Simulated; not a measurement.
Calculated electric field gradients for WF6

The cell is a Materials Project structure (computed, not necessarily an observed phase), taken as it stands.

```yaml
crystal:
  lattice:
    - [9.38513, 0.00000, 0.00000]
    - [0.00000, 8.53872, 0.00000]
    - [0.00000, 0.00000, 4.96241]
  atoms:
    - { symbol: W, position: [0.37213, 0.75000, 0.58301] }
    - { symbol: W, position: [0.12787, 0.25000, 0.08301] }
    - { symbol: W, position: [0.62787, 0.25000, 0.41699] }
    - { symbol: W, position: [0.87213, 0.75000, 0.91699] }
    - { symbol: F, position: [0.74086, 0.40338, 0.57076] }
    - { symbol: F, position: [0.75914, 0.59662, 0.07076] }
    - { symbol: F, position: [0.25914, 0.90338, 0.42924] }
    - { symbol: F, position: [0.24086, 0.09662, 0.92924] }
    - { symbol: F, position: [0.98776, 0.75000, 0.21923] }
    - { symbol: F, position: [0.51224, 0.25000, 0.71923] }
    - { symbol: F, position: [0.01224, 0.25000, 0.78077] }
    - { symbol: F, position: [0.48776, 0.75000, 0.28077] }
    - { symbol: F, position: [0.75623, 0.75000, 0.61440] }
    - { symbol: F, position: [0.74377, 0.25000, 0.11440] }
    - { symbol: F, position: [0.24377, 0.25000, 0.38560] }
    - { symbol: F, position: [0.25623, 0.75000, 0.88560] }
    - { symbol: F, position: [0.98556, 0.90273, 0.76132] }
    - { symbol: F, position: [0.51444, 0.09727, 0.26132] }
    - { symbol: F, position: [0.01444, 0.40273, 0.23868] }
    - { symbol: F, position: [0.48556, 0.59727, 0.73868] }
    - { symbol: F, position: [0.01444, 0.09727, 0.23868] }
    - { symbol: F, position: [0.48556, 0.90273, 0.73868] }
    - { symbol: F, position: [0.98556, 0.59727, 0.76132] }
    - { symbol: F, position: [0.51444, 0.40273, 0.26132] }
    - { symbol: F, position: [0.75914, 0.90338, 0.07076] }
    - { symbol: F, position: [0.74086, 0.09662, 0.57076] }
    - { symbol: F, position: [0.24086, 0.40338, 0.92924] }
    - { symbol: F, position: [0.25914, 0.59662, 0.42924] }
```

Atom numbers follow the list; atoms alike are taken as one site, whose name carries the number of the first.

Method: Kohn–Sham DFT, PBE, plane waves and PAW, scalar-relativistic, 420 eV cutoff, Γ-centred 3×3×5 k-points, Fermi–Dirac smearing 0.01 eV.

C_Q = eQV_zz/h, which is 24.18 MHz for Q = 1 b and V_zz = 10²¹ V/m²; η = (V_xx − V_yy)/V_zz. Directions are in the Cartesian axes of the cell vectors above, for the atom listed; none is given where the gradient is under 0.02 or η is above 0.95.

```json
{"site": "W", "first atom": "1", "first shell": "6 F at 1.85 Å", "V_zz (10²¹ V/m²)": "0.75", "η": "0.86", "direction of V_zz (x, y, z)": "-0.49 0.00 0.87"}
{"site": "F5", "first atom": "5", "first shell": "1 W at 1.85 Å", "V_zz (10²¹ V/m²)": "4.68", "η": "0.02", "direction of V_zz (x, y, z)": "0.57 0.71 0.42"}
{"site": "F9", "first atom": "9", "first shell": "1 W at 1.85 Å", "V_zz (10²¹ V/m²)": "4.76", "η": "0.03", "direction of V_zz (x, y, z)": "0.58 0.00 0.81"}
{"site": "F13", "first atom": "13", "first shell": "1 W at 1.85 Å", "V_zz (10²¹ V/m²)": "4.85", "η": "0.06", "direction of V_zz (x, y, z)": "0.58 0.00 0.81"}
{"site": "F17", "first atom": "17", "first shell": "1 W at 1.85 Å", "V_zz (10²¹ V/m²)": "4.69", "η": "0.03", "direction of V_zz (x, y, z)": "0.58 0.71 -0.40"}
```

At F5, F9, F13 and F17 V_zz points along its bond to W (within 2°) in each case.

Without spin–orbit coupling the gradients at and beside W can be off by some per cent, at some sites by more.

The run behind this (28 atoms in its input) took 27 s on 4 threads of Intel Xeon Platinum 8259CL (Skylake/Cascade Lake), with a peak memory of 1.6 GiB. Command: `dft run input.yaml --threads 4 --pin off --max-ram 8192MiB --backend cpu --events-out ev --progress --plain --runs-dir out`. The host was shared with other jobs. The program was a development build.
